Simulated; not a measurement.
# CrPdO2 (R-3m): equation of state

How stiff is CrPdO2 in PBE, and what volume does it want? The cell is scaled to several volumes.

All numbers are computed with an electronic-structure code; they aren't measurements. Logs are shortened: lines on timing, memory, paths and dates and some standing lists are left out, and cuts for length are marked.

## Step 1: Starting point

It takes space group R-3m (No. 166, trigonal). The conventional cell has a = 2.944 Å, b = 2.944 Å, c = 18.058 Å, α = 90.00°, β = 90.00°, γ = 120.00°. Pd (site symmetry -3m) has 2 O at 2.01 Å as nearest neighbours. Cr (site symmetry -3m) has 6 O at 1.97 Å as nearest neighbours. O (site symmetry 3m) is surrounded by 3 Cr at 1.97 Å and 1 Pd at 2.01 Å.

The cell is a database's computed one.

## Step 2: Single point, PBE, collinear spin, ferromagnetic start, 10.62 Å³/atom (volume scaled by 0.94)

The input, input.yaml:

```yaml
crystal:
  lattice:
    - [1.442005893, 0.8325424905, 5.8965183107]
    - [-1.442005893, 0.8325424905, 5.8965183107]
    - [0.0, -1.665084981, 5.8965183107]
  atoms:
    - { symbol: Pd, position: [0.0, 0.0, 0.0] }
    - { symbol: Cr, position: [0.5, 0.5, 0.5], spin: 3.0 }
    - { symbol: O, position: [0.11132591, 0.11132591, 0.11132591] }
    - { symbol: O, position: [0.88867409, 0.88867409, 0.88867409] }
hamiltonian:
  xc: pbe
  pseudopotentials: { kind: paw }
magnetization:
  spin_polarized: true
kpoints:
  mp_grid: { grid: [10, 10, 10] }
scf:
  occupations: { method: fermi_dirac, width: 0.05 }
output:
  forces: true
  stress: true
  eigenvalues: true
```

Potentials or basis: built-in PAW.

On the command line:

```sh
$ dft run input.yaml --threads 2 --pin off --max-ram 5120MiB --backend cpu --events-out ev --progress --plain --runs-dir out
```

Output:

```text
Warning: RAYON_NUM_THREADS=2 ignored (pool sized by the plan → 2); use --threads N
basis.fft_grid_basis auto: the FFT boxes are laid along the combinations [[1, 0, -1], [0, 1, -1], [0, 0, 1]] of the cell's own vectors, 2.884, 2.884 and 6.127 Å long. The dense box has 20×20×45 points. Along the cell's own vectors, as sized, it would have 45×45×45, 5.06 times as many. Of the 12 symmetry operations that the crystal satisfies within crystal.symmetry.tolerance (time reversal apart; of a slab, those that keep its plane) the dense box along the cell's own vectors carries 12, and the one as laid loses 8 of those. basis.fft_grid_basis: typed keeps the cell's own vectors: state it where this run's energies or levels are differenced outside the engine with another run's, or held beside a run that keeps those vectors.
Engine: dft, aarch64-unknown-linux-gnu
Pseudopotentials: kind: paw
Pseudopotential: Pd, paw, valence charge 18, recommended cutoff 420 eV (normal), Pd.paw
Pseudopotential: Cr, paw, valence charge 14, recommended cutoff 420 eV (normal), Cr.paw
Pseudopotential: O, paw, valence charge 6, recommended cutoff 420 eV (normal), O.paw
Functional definition: PBE
  parameter kappa = 0.804
  parameter beta = 0.06672455060314922
  exchange = pbe_x(kappa = kappa, mu = beta*pi^2/3)
  correlation = pbe_c(beta = beta)
Crystal: 4 atoms, lattice volume = 42.474 Å³
Basis set: ecut = 420 eV, 817 PW (Γ), FFT grids on a1−a3, a2−a3, a3, exchange–correlation on 40×40×90 points (8 copies of the dense FFT grid, shifted against one another)
Bands: 29, of which v1, the nominal top of the filled ones, is band 22 counted from 1 (21 counted from 0)
Symmetry: 12 space group operations
Space group: R-3m (ITA 166), of the structure as read, at distance tolerance 3.5e-5 Å
Magnetic group: BNS 166.97 (UNI 1327), of the structure as read, at distance tolerance 3.5e-5 Å
k-points: 116 of 1000
Non-local potential: Pd, projectors of the file, l = 0: 2, l = 1: 2, l = 2: 2, l = 3: 1
Non-local potential: Cr, projectors of the file, l = 0: 3, l = 1: 2, l = 2: 3, l = 3: 1
Non-local potential: O, projectors of the file, l = 0: 2, l = 1: 2, l = 2: 1
PAW form: soft (Blöchl's): semilocal exchange-correlation on the pseudo side does not see the compensation charge
PAW one-centre angular grid: Pd, 590 points (default); XC on 64 Gauss nodes
PAW one-centre angular grid: Cr, 590 points (default); XC on 64 Gauss nodes
[... 13 lines left out ...]
SCF iter   6: F=—  HF=-11485.746461 eV  |F-HF|=—  |Δ(HF+E_count)|=   2.82e-4  Δρ=5.05e-4 (↑5.05e-4 ↓4.20e-4)  dr2=2.27e-4  dr2_m=2.61e-5  M=2.796 μB ∫|m|=2.900 μB  β_m=0.84  ethr=4.61e-6  ⟨swp⟩=2.4  Hψ=11039  notcnv=0  defer=320
SCF iter   7: F=—  HF=-11485.746532 eV  |F-HF|=—  |Δ(HF+E_count)|=   7.15e-5  Δρ=2.18e-4 (↑2.18e-4 ↓1.74e-4)  dr2=8.24e-5  dr2_m=7.44e-7  M=2.797 μB ∫|m|=2.900 μB  β_m=0.92  ethr=5.16e-7  ⟨swp⟩=2.0  Hψ=10004  notcnv=0  defer=320
SCF iter   8: F=—  HF=-11485.747079 eV  |F-HF|=—  |Δ(HF+E_count)|=   5.47e-4  Δρ=8.30e-5 (↑7.73e-5 ↓8.30e-5)  dr2=9.91e-6  dr2_m=1.05e-7  M=2.797 μB ∫|m|=2.900 μB  β_m=0.89  ethr=1.87e-7  ⟨swp⟩=2.0  Hψ=9005  notcnv=0  defer=320
SCF iter   9: F=—  HF=-11485.747080 eV  |F-HF|=—  |Δ(HF+E_count)|=   8.35e-7  Δρ=7.63e-5 (↑7.63e-5 ↓2.50e-5)  dr2=2.55e-6  dr2_m=6.35e-7  M=2.797 μB ∫|m|=2.899 μB  β_m=0.95  ethr=2.25e-8  ⟨swp⟩=2.0  Hψ=9256  notcnv=0  defer=320
SCF iter  10: F=—  HF=-11485.747080 eV  |F-HF|=—  |Δ(HF+E_count)|=   2.28e-7  Δρ=9.32e-6 (↑7.80e-6 ↓9.32e-6)  dr2=9.17e-8  dr2_m=2.35e-9  M=2.797 μB ∫|m|=2.899 μB  β_m=0.97  ethr=5.80e-9  ⟨swp⟩=2.2  Hψ=9734  notcnv=0  defer=320
SCF iter  11: F=-11485.747080 eV  HF=-11485.747080 eV  |F-HF|=9.71e-9  |Δ(HF+E_count)|=   4.45e-8  Δρ=4.67e-6 (↑4.67e-6 ↓1.86e-6)  dr2=1.54e-8  dr2_m=1.61e-9  M=2.797 μB ∫|m|=2.899 μB  ethr=2.08e-10  ⟨swp⟩=7.0  Hψ=25668  notcnv=0
SCF 1 converged in 11 iterations: F = -11485.747080 eV  dr2 = 1.54e-8
SCF converged after 11 iterations
Magnetization: 2.7971 μB (23.3985 up, 20.6015 down)
Absolute magnetization: 2.9012 μB (∫|ρ↑−ρ↓|, with the PAW one-centre terms)
Spin contamination: 0.1181 ħ² per cell (⟨S²⟩ above its minimum at these occupations)
Per-site moments (μB) at R_I (Å): [(-0.012259072764135409, 0.8123386426282961), (2.2410810972770783, 0.7967614132274577), (0.020704292433228806, 0.7967614132274577), (0.020704292433228657, 0.7967614132274577)]
Free energy (F): -11485.747080 eV
Harris-Foulkes:  -11485.747080 eV  (|F-HF|=9.71e-9)
Internal energy: -11485.735969 eV  (E = F + TS)
E sigma→0 (E₀):  -11485.741525 eV
Entropy (-TS):   -0.011111 eV (-2.778 meV/atom)
Fermi energy:    15.064509 eV
--- Per-component energies (eV) ---
  E_band       = -381.063074
  E_kinetic    = 1209.768683
  E_local      = -4051.531802  (includes V_loc(G=0)·N_el)
  E_nonlocal   = 396.263395
  E_hartree    = 1641.791428
  E_xc         = -455.301116
  E_vxc        = -577.379985  (∫ρ·V_xc dr)
  E_paw        = -5263.586431  (= ΣΔE_a)
  E_vpaw       = -641.767487  (= ΣTr[D̂ρ^β])
  E_aug_tail   = 0.005769  (compensation charges beyond the density's cutoff)
  E_ewald      = -4963.145894
  E_smearing   = -0.011111  (= −TS)
  E_closure    = 0.000000  (closes the sum)
  Σ components = -11485.747080   (vs F -11485.747080, Δ=0.00e0)
--- Forces (eV/Å), atoms counted from 1 ---
  atom   1  Pd    -0.00000000     0.00000000     0.00000000
  atom   2  Cr     0.00000000     0.00000000     0.00000000
  atom   3  O      0.00000000     0.00000000    -0.07349733
  atom   4  O     -0.00000000    -0.00000000     0.07349733
  max |Σ_I F_I| component: 1.39e-17 eV/Å
--- Stress (GPa, compression-positive) ---
       16.356267       0.000000       0.000000
        0.000000      16.356267       0.000000
        0.000000       0.000000      21.946574
  P = ⅓ Tr σ = 18.2197 GPa (182.197 kbar)
--- Band table (eV; the first three rows and the last of 232) ---
  k-point 0 ↑: bands = ["-69.3555", "-58.0358", "-35.5031", "-34.7948", "-34.7948", "-29.4033", "-29.3107", "-29.3107", "-5.9654", "-4.1342", "6.1371", "8.5650", "8.5650", "10.0422", "10.7851", "11.9293", "11.9293", "12.5457", "12.5457", "13.3182", "13.3182", "13.8707", "13.8707", "14.3325", "18.1980", "18.3410", "18.3410", "21.1074", "24.2896"]
  k-point 1 ↑: bands = ["-69.3538", "-58.0327", "-35.5010", "-34.8126", "-34.7992", "-29.3985", "-29.3370", "-29.3164", "-5.8472", "-4.1555", "6.2769", "8.3010", "8.6462", "10.1747", "11.0287", "11.4521", "11.6158", "12.4700", "12.7282", "13.2000", "13.3262", "13.9782", "14.1212", "14.3733", "18.0470", "18.2714", "18.3760", "21.6553", "24.5286"]
  k-point 2 ↑: bands = ["-69.3492", "-58.0247", "-35.4953", "-34.8592", "-34.8108", "-29.4060", "-29.3852", "-29.3311", "-5.5270", "-4.2137", "6.6528", "7.8746", "8.8554", "9.8138", "11.0002", "11.0595", "11.4032", "12.4232", "12.9583", "13.1828", "13.3503", "14.1013", "14.5338", "14.5377", "17.6395", "18.1229", "18.6634", "22.8371", "25.1638"]
  k-point 115 ↓: bands = ["-69.3670", "-55.2061", "-35.4962", "-34.8149", "-34.8149", "-26.6246", "-26.5443", "-26.5443", "-5.6451", "-4.3522", "7.8428", "8.9527", "9.2294", "9.2294", "10.0848", "11.3021", "11.3021", "12.5291", "12.5291", "14.2763", "14.2763", "16.6177", "16.6177", "17.6536", "19.3265", "19.3265", "19.3938", "20.4493", "24.4823"]
```

Wall time 9.7 s (2 threads of Arm Neoverse V2, shared host); peak memory 0.55 GiB.

What came out:

```yaml
Free_energy: -11485.7471 eV
Pressure: 18.2 GPa
Largest_force: 0.073 eV/Å
Band_gap_on_the_k_mesh: none (metal or under the smearing width)
Net_moment: 2.80 μB per cell
Absolute_moment: 2.90 μB per cell
Site_moments: Pd -0.01; Cr +2.24; O +0.02 μB
```

Caveat: the pressure holds a Pulay correction of +0.7 GPa for the finite cutoff; a cell with one magnetic atom can't hold antiferromagnetic order, which such compounds often take; semilocal functionals often make such compounds metallic where correlation or magnetic order opens a gap, which also shifts bond lengths.

## Step 3: Single point, PBE, collinear spin, ferromagnetic start, 10.84 Å³/atom (volume scaled by 0.96)

input.yaml: that of step 2 with these lines changed.

```diff
@@ -2,5 +2,5 @@
   lattice:
-    - [1.442005893, 0.8325424905, 5.8965183107]
-    - [-1.442005893, 0.8325424905, 5.8965183107]
-    - [0.0, -1.665084981, 5.8965183107]
+    - [1.4521611987, 0.8384056589, 5.9380444557]
+    - [-1.4521611987, 0.8384056589, 5.9380444557]
+    - [0.0, -1.6768113179, 5.9380444557]
   atoms:
```

Potentials or basis: built-in PAW.

On the command line:

```sh
$ dft run input.yaml --threads 2 --pin off --max-ram 5120MiB --backend cpu --events-out ev --progress --plain --runs-dir out
```

Wall time 10 s (2 threads of Arm Neoverse V2, shared host); peak memory 0.55 GiB.

Results (log left out):

| Item | Value |
| --- | --- |
| Free energy | -11485.8343 eV |
| Pressure | 12.8 GPa |
| Largest force | 0.006 eV/Å |
| Band gap on the k mesh | none (metal or under the smearing width) |
| Net moment | 2.80 μB per cell |
| Absolute moment | 2.92 μB per cell |
| Site moments | Pd -0.02; Cr +2.26; O +0.02 μB |

Caveat: the pressure holds a Pulay correction of +0.6 GPa for the finite cutoff; a cell with one magnetic atom can't hold antiferromagnetic order, which such compounds often take; semilocal functionals often make such compounds metallic where correlation or magnetic order opens a gap, which also shifts bond lengths.

## Step 4: Single point, PBE, collinear spin, ferromagnetic start, 11.07 Å³/atom (volume scaled by 0.98)

input.yaml: that of step 3 with these lines changed.

```diff
@@ -2,5 +2,5 @@
   lattice:
-    - [1.4521611987, 0.8384056589, 5.9380444557]
-    - [-1.4521611987, 0.8384056589, 5.9380444557]
-    - [0.0, -1.6768113179, 5.9380444557]
+    - [1.46217642, 0.8441879496, 5.9789977806]
+    - [-1.46217642, 0.8441879496, 5.9789977806]
+    - [0.0, -1.6883758994, 5.9789977806]
   atoms:
```

On the command line:

```sh
$ dft run input.yaml --threads 2 --pin off --max-ram 5120MiB --backend cpu --events-out ev --progress --plain --runs-dir out
```

Run time: 10 s. Hardware: 2 threads of Arm Neoverse V2, shared host; peak memory 0.55 GiB.

Results (log left out):

| Item | Value |
| --- | --- |
| Free energy | -11485.8927 eV |
| Pressure | 8.0 GPa |
| Largest force | 0.082 eV/Å |
| Band gap on the k mesh | none (metal or under the smearing width) |
| Net moment | 2.81 μB per cell |
| Absolute moment | 2.93 μB per cell |
| Site moments | Pd -0.02; Cr +2.29; O +0.01 μB |

Caveat: the pressure holds a Pulay correction of +0.6 GPa for the finite cutoff; a cell with one magnetic atom can't hold antiferromagnetic order, which such compounds often take; semilocal functionals often make such compounds metallic where correlation or magnetic order opens a gap, which also shifts bond lengths.

## Step 5: Single point, PBE, collinear spin, ferromagnetic start, 11.30 Å³/atom

input.yaml: that of step 4 with these lines changed.

```diff
@@ -2,5 +2,5 @@
   lattice:
-    - [1.46217642, 0.8441879496, 5.9789977806]
-    - [-1.46217642, 0.8441879496, 5.9789977806]
-    - [0.0, -1.6883758994, 5.9789977806]
+    - [1.4720562901, 0.8498920953, 6.0193976397]
+    - [-1.4720562901, 0.8498920953, 6.0193976397]
+    - [0.0, -1.6997841907, 6.0193976397]
   atoms:
```

On the command line:

```sh
$ dft run input.yaml --threads 2 --pin off --max-ram 5120MiB --backend cpu --events-out ev --progress --plain --runs-dir out
```

It took 11 s on 2 threads of Arm Neoverse V2, shared host; peak memory 0.56 GiB.

Results (log left out):

* Free energy: -11485.9254 eV
* Pressure: 3.7 GPa
* Largest force: 0.153 eV/Å
* Band gap on the k mesh: none (metal or under the smearing width)
* Net moment: 2.81 μB per cell
* Absolute moment: 2.95 μB per cell
* Site moments: Pd -0.02; Cr +2.31; O +0.01 μB

Caveat: the pressure holds a Pulay correction of +0.6 GPa for the finite cutoff; a cell with one magnetic atom can't hold antiferromagnetic order, which such compounds often take; semilocal functionals often make such compounds metallic where correlation or magnetic order opens a gap, which also shifts bond lengths.

## Step 6: Single point, PBE, collinear spin, ferromagnetic start, 11.52 Å³/atom (volume scaled by 1.02)

input.yaml: that of step 5 with these lines changed.

```diff
@@ -2,5 +2,5 @@
   lattice:
-    - [1.4720562901, 0.8498920953, 6.0193976397]
-    - [-1.4720562901, 0.8498920953, 6.0193976397]
-    - [0.0, -1.6997841907, 6.0193976397]
+    - [1.4818052914, 0.8555206838, 6.059262362]
+    - [-1.4818052914, 0.8555206838, 6.059262362]
+    - [0.0, -1.7110413677, 6.059262362]
   atoms:
@@ -23 +23,5 @@
   eigenvalues: true
+  write_density: true
+  write_potential: true
+  elf: true
+  volumetric_format: npy
```

Potentials or basis: built-in PAW.

On the command line:

```sh
$ dft run input.yaml --threads 2 --pin off --max-ram 5120MiB --backend cpu --events-out ev --progress --plain --runs-dir out
```

Run time: 14 s. Hardware: 2 threads of Arm Neoverse V2, shared host; peak memory 0.56 GiB.

It converged, with:

```
Free energy            : -11485.9349 eV
Pressure               : -0.2 GPa
Largest force          : 0.220 eV/Å
Band gap on the k mesh : none (metal or under the smearing width)
Net moment             : 2.81 μB per cell
Absolute moment        : 2.97 μB per cell
Site moments           : Pd -0.02; Cr +2.33; O +0.00 μB
```

Caveat: the pressure holds a Pulay correction of +0.6 GPa for the finite cutoff; a cell with one magnetic atom can't hold antiferromagnetic order, which such compounds often take; semilocal functionals often make such compounds metallic where correlation or magnetic order opens a gap, which also shifts bond lengths.

## Step 7: Single point, PBE, collinear spin, ferromagnetic start, 11.75 Å³/atom (volume scaled by 1.04)

input.yaml: that of step 6 with these lines changed.

```diff
@@ -2,5 +2,5 @@
   lattice:
-    - [1.4818052914, 0.8555206838, 6.059262362]
-    - [-1.4818052914, 0.8555206838, 6.059262362]
-    - [0.0, -1.7110413677, 6.059262362]
+    - [1.4914276733, 0.8610761686, 6.098609324]
+    - [-1.4914276733, 0.8610761686, 6.098609324]
+    - [0.0, -1.7221523373, 6.098609324]
   atoms:
@@ -23,5 +23 @@
   eigenvalues: true
-  write_density: true
-  write_potential: true
-  elf: true
-  volumetric_format: npy
```

On the command line:

```sh
$ dft run input.yaml --threads 2 --pin off --max-ram 5120MiB --backend cpu --events-out ev --progress --plain --runs-dir out
```

Wall time 11 s (2 threads of Arm Neoverse V2, shared host); peak memory 0.57 GiB.

The run converged. Its results:

```
Free energy            : -11485.9239 eV
Pressure               : -3.6 GPa
Largest force          : 0.284 eV/Å
Band gap on the k mesh : none (metal or under the smearing width)
Net moment             : 2.82 μB per cell
Absolute moment        : 2.99 μB per cell
Site moments           : Pd -0.03; Cr +2.35; O -0.00 μB
```

Caveat: the pressure holds a Pulay correction of +0.6 GPa for the finite cutoff; a cell with one magnetic atom can't hold antiferromagnetic order, which such compounds often take; semilocal functionals often make such compounds metallic where correlation or magnetic order opens a gap, which also shifts bond lengths.

(Continued in part 2 of 2.)
